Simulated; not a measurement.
## An elastic constant from a strain scan in YOF

Computed with DFT PBE, scalar-relativistic, plane waves, PAW. Cutoff 420 eV, Γ-centred 6×6×4 k-points, Gaussian smearing of 0.05 eV. No spin polarisation. Energies are free energies at this smearing, counted from the undisturbed cell; pressure is positive in compression.

The starting cell (relaxed at this level; it needn't be the usual structure):

```
Y O F
1.0
     3.85978    0.00000    0.00000
     0.00000    3.85978    0.00000
     0.00000    0.00000    5.49972
Y O F
2 2 2
Direct
  0.50000 0.00000 0.70956
  0.00000 0.50000 0.29044
  0.00000 0.00000 0.50000
  0.50000 0.50000 0.50000
  0.50000 0.50000 0.00000
  0.00000 0.00000 0.00000
```

The cell is strained by ε times the Voigt pattern (1, 1, 0, 0, 0, 0) (xx, yy, zz, yz, xz, xy; engineering shear) with fractional coordinates fixed. The cell holds 6 atoms in V0 = 81.93 Å³. The stress column is τ = (1/V0) dE/dε, got from the stress tensor σ (compression positive) at each point as −det(1 + εP) σ : P(1 + εP)⁻¹, with P the pattern as a tensor.

```
      ε  ΔE (meV/atom)  τ (GPa)
-0.1000        375.755  -98.817
-0.0750        199.096  -67.811
-0.0500         83.449  -41.420
-0.0250         19.720  -19.008
 0.0000          0.000   -0.033
 0.0250         17.503   15.986
 0.0500         66.330   29.455
 0.0750        141.420   40.729
 0.0875        187.496   45.636
 0.1000              ?        ?
```

Which combination of elastic constants does this scan measure, and how large is it?

For small ε, τ = τ0 + Kε with K = pᵀCp, which for this pattern is C11 + C22 + 2 C12 in the Cartesian frame shown. The parabola through τ at ε = -0.0250, 0 and 0.0250 has slope K = 700 GPa at zero. The energies per cell, E = NΔE, of the same two points give K = 2[E(ε₊)/ε₊ − E(ε₋)/ε₋]/[(ε₊ − ε₋)V0] = 699 GPa, in agreement. These are clamped-ion values.

Predict the withheld row at ε = 0.1000 from the harmonic law, and compare.

ΔE = V0(τ0 ε + Kε²/2)/N = 297.979 meV/atom and τ = 69.95 GPa. The calculation gives 238.509 meV/atom and 50.10 GPa: the energy lies 20 % below the harmonic value, as bonds soften when stretched.

Forces appear on the atoms along this scan, and letting them relax would lower the energy and soften the response.

Cost: 10 runs of about 0.37 core-minutes in all, on Intel Xeon 6975P-C (Granite Rapids) (shared hosts).